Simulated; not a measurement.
## Li₅SbO₅: what a change does to the field gradients

Base: an entry of the Crystallography Open Database (COD) whose atoms were relaxed with r2SCAN, the cell held.

```
Li Sb O
1.0
     4.86200   -1.99200    0.00000
     4.86200    1.99200    0.00000
    -1.88951    0.00000    5.47513
Li Sb O
5 1 5
Direct
  0.31012 0.31012 0.14056
  0.68988 0.68988 0.85944
  0.00000 0.00000 0.50000
  0.28590 0.28590 0.65521
  0.71410 0.71410 0.34479
  0.00000 0.00000 0.00000
  0.14400 0.14400 0.82623
  0.85600 0.85600 0.17377
  0.15699 0.15699 0.31757
  0.84301 0.84301 0.68243
  0.50000 0.50000 0.00000
```

Sites (sets of like atoms) are named by element and the number of their first atom in this list.

The numbers come from a DFT calculation (r2SCAN, plane waves and PAW, scalar-relativistic, 500 eV cutoff, Γ-centred 6×6×4 k-points, Fermi–Dirac smearing 0.02 eV).

Question: Variant: atom 4 (Li) moved by 0.10 Å along (0.000, 0.000, 0.100) Å. What happens to the gradients (10²¹ V/m²)?

Answer: 

| site | atoms | V_zz base | η base | V_zz variant | η variant |
| --- | --- | --- | --- | --- | --- |
| Li1 | 1 | -0.14 | 0.71 | -0.15 | 0.74 |
| Li2 | 2 | -0.14 | 0.71 | -0.14 | 0.69 |
| Li3 | 3 | 0.46 | 0.44 | 0.46 | 0.42 |
| Li4 | 4 | -0.13 | 0.65 | -0.14 | 0.25 |
| Li5 | 5 | -0.13 | 0.65 | -0.15 | 0.57 |
| Sb | 6 | 15.12 | 0.15 | 15.46 | 0.21 |
| O7 | 7 | 7.49 | 0.13 | 7.28 | 0.13 |
| O8 | 8 | 7.49 | 0.13 | 7.44 | 0.13 |
| O9 | 9 | 7.86 | 0.04 | 8.17 | 0.03 |
| O10 | 10 | 7.86 | 0.04 | 7.87 | 0.04 |
| O11 | 11 | 10.93 | 0.10 | 10.79 | 0.12 |

The largest change of V_zz is on Sb, from 15.12 to 15.46. In per cent, |V_zz| changes by +2 on Sb, -3 to +4 on O (all sites that start above 0.5). Where |V_zz| stays above 0.1, η moves most on Li4, from 0.65 to 0.25. The number of symmetry-distinct sites goes from 7 to 11.

Without spin–orbit coupling (the program notes it for Sb) the gradients can shift by some per cent, and by up to a factor of two, as the program warns. With these PAW files V_zz is typically within 2 to 3 % of all-electron values, but misses above 10 % occur on Li, Sb.
For the variant: The atoms aren't relaxed after the move (largest force 0.4 eV/Å).

Timing: of two timed runs behind this (inputs of 11 atoms), the shorter needed 27 s of wall time and the longer 57 s, on one thread of Intel Xeon 6975P-C (Granite Rapids). Launch command: `dft run input.yaml --threads 1 --pin off --max-ram 3072MiB --backend cpu --events-out ev --progress --plain --runs-dir out`. The hosts were shared, so the times are rough. The program was a development build.
